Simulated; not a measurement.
**Rb3AuO: computed DOS**

```cif
data_structure
_symmetry_space_group_name_H-M 'Pm-3m'
_symmetry_Int_Tables_number 221
_cell_length_a 5.5010
_cell_length_b 5.5010
_cell_length_c 5.5010
_cell_angle_alpha 90.000
_cell_angle_beta 90.000
_cell_angle_gamma 90.000
_cell_volume 166.47
loop_
_atom_site_label
_atom_site_type_symbol
_atom_site_symmetry_multiplicity
_atom_site_Wyckoff_symbol
_atom_site_fract_x
_atom_site_fract_y
_atom_site_fract_z
_atom_site_occupancy
Rb1 Rb 3 c 0.50000 0.50000 0.00000 1
Au1 Au 1 a 0.00000 0.00000 0.00000 1
O1 O 1 b 0.50000 0.50000 0.50000 1
```

The runs use the primitive cell with vectors (5.501, 0.000, 0.000), (0.000, 5.501, 0.000), (0.000, 0.000, 5.501) Å, to which the k mesh refers.

The cell is COD entry 1510260, as deposited and not checked against the literature; nothing was relaxed.

Spin–orbit coupling is left out, though it moves levels of the heavy atoms by tenths of an eV or more.

The calculation used an electronic-structure code, DFT, PBE, all-electron LAPW, scalar-relativistic.

Settings: a Γ-centred 4×4×4 k mesh, Fermi–Dirac smearing of 0.02 eV, basis error target 0.5 meV/atom, no spin polarisation.

States per eV and cell, averaged over 0.6 eV, from -3.9 to 3.7 eV, with energies (bin centres) from the valence-band top; empty bins are left out. The partial columns, the largest 5 alone, are projections on Löwdin-orthogonalised atomic shells (those that the program's projection atoms carry: the occupied ones and, for some elements, an empty d or f shell; other empty shells have no column), summed over atoms of an element. Weights on diffuse s and p shells depend on that basis and aren't pure angular character.

```
E (eV)  total  Au 5d  O 2p  Rb 5s  Au 6s  Rb 4p
  -3.7  13.58  13.31  0.00   0.12   0.09   0.02
  -3.1   6.15   3.23  0.00   0.45   2.33   0.07
  -2.5   0.27   0.00  0.00   0.01   0.25   0.01
  -1.3   0.14   0.00  0.12   0.01   0.00   0.00
  -0.7   6.42   0.01  5.53   0.47   0.05   0.07
  -0.1   3.45   0.00  3.15   0.07   0.00   0.08
   0.5   0.53   0.00  0.03   0.32   0.01   0.01
   1.1   2.69   0.01  0.15   1.44   0.13   0.04
   1.7   2.99   0.01  0.11   1.48   0.06   0.02
   2.3   3.58   0.00  0.02   0.35   0.00   0.01
   2.9   0.22   0.00  0.00   0.02   0.00   0.00
   3.5   0.52   0.00  0.00   0.20   0.01   0.00
```

(1) Which of the resolved shells contributes most in the top eV of the valence band?

(2) Where is the centre of the filled Au 5d states between -14 eV and the top of the filled states?

Results:

(1) O 2p, with 88 % of all states there; Rb 5s follows with 5 %.

(2) -3.50 eV from the valence-band top.

Run time: the run behind this (5 atoms in its input) took 17 s of wall time on 2 threads (processor not recorded). The program was a development build.
